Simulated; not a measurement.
Formation energy of Gd2InGe2

Method: r²SCAN, scalar-relativistic; collinear spin; PAW, 500 eV, 4×4×6 k-mesh, Gaussian smearing of 0.05 eV. The datasets are the program's generated set soft_2.

The chain of runs began from a measured cell (COD), expanded in volume.

It takes space group Pbam (No. 55, orthorhombic). The conventional cell has a = 7.404 Å, b = 7.476 Å, c = 4.224 Å, α = 90.00°, β = 90.00°, γ = 90.00°. Around Gd (site symmetry m) lie 6 Ge at 2.99 to 3.10 Å. In (site symmetry 2/m) has 4 Ge at 2.95 to 2.99 Å as nearest neighbours. Around Ge (site symmetry m) lie 1 Ge at 2.50 Å. (Shells end 15 % past the nearest neighbour.)

The elements were computed in their standard states with the same datasets, cutoff and functional. The compound's run is antiferromagnetic, with site spin moments Gd 7.12, -7.12 μB. Absolute energies hang on the potentials; compare differences alone.

Energy of the relaxed cell (10 atoms, smearing extrapolated to zero): -65827.997 eV. Elements, in eV/atom: Gd -9346.238, In -5611.820, Ge -4302.907.

Task: What is the formation energy?

Result: [-65827.997 − (4 × -9346.238 + 2 × -5611.820 + 4 × -4302.907)] / 10 = -0.78 eV/atom, or -75 kJ per mole of atoms.

The value is for 0 K, without zero-point energy. A negative value shows stability against the elements alone, not against other compounds or structures.

Without a U the 4f levels of Gd lie too near the Fermi level, so their share of the states there, and what hangs on it, is overstated. Spin–orbit coupling, which matters for such heavy elements, is left out. The run wasn't fully tested for a lower electronic state. Site moments are of spin, integrated over atomic spheres.

Timing: the run behind this (10 atoms in its input, 2 SCF iterations) took 2.7 min of wall time on 4 threads of AMD EPYC 9R45 (Zen 5), with a peak memory of 5 GiB. Command: `dft run input.yaml --threads 4 --pin off --max-ram 8192MiB --backend cpu --events-out ev --progress --plain --runs-dir out`. The host was shared with other jobs. The program was a development build.
